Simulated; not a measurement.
Runs of the program on Ge. Symmetry: Cmcm, No. 63, orthorhombic system. The conventional cell has a = 2.976 Å, b = 5.189 Å, c = 4.728 Å, α = 90.00°, β = 90.00°, γ = 90.00°. Ge (site symmetry m2m) is surrounded by 12 Ge at 2.92 to 2.99 Å. This isn't the form of Ge at room conditions, which is diamond.

```csv
task,level,spin,cutoff (eV),gap on the mesh (eV),pressure (GPa),V0 of scaled cells (Å³/atom),B0 (GPa)
band structure,LDA,off,200,-,-1.2,-,-
single point,PBEsol,off,199,none,0.5,-,-
equation of state,r2SCAN,off,-,-,-,18.77,72
equation of state,LDA,off,-,-,-,17.98,(a)
single point,BLYP,"collinear, ferrimagnetic start",200,none,(b),-,-
```

Alike in all rows: potentials or basis all-electron LAPW, scalar-relativistic; cell as given; k mesh 10 × 10 × 6; smearing fermi-dirac 0.05 eV; basis error allowed 0.001 eV/atom.

Estimate the missing entries.

(a) 80; (b) 11.3.

Caveats: the cell was scaled at fixed shape and fractional positions, which overstates the stiffness of a crystal with free parameters, most of all of layers and chains (some runs).

A k mesh can miss the band edges, and the runs leave out spin-orbit coupling on Ge.

A gap of «none» marks a metal or a gap under the smearing width.

Not every run made on this cell is shown here.

Wall time of the runs with 2 atoms in the input: PBEsol single point, 20 s; LDA band structure, 21 s; BLYP single point, 1.8 min; LDA equation of state, 2.2 min; r2SCAN equation of state, 2.4 min. They ran on one thread of various AMD EPYC, Arm Neoverse and Intel Xeon processors. This isn't a like-for-like benchmark. The hosts were shared with other jobs. The program was a development build.
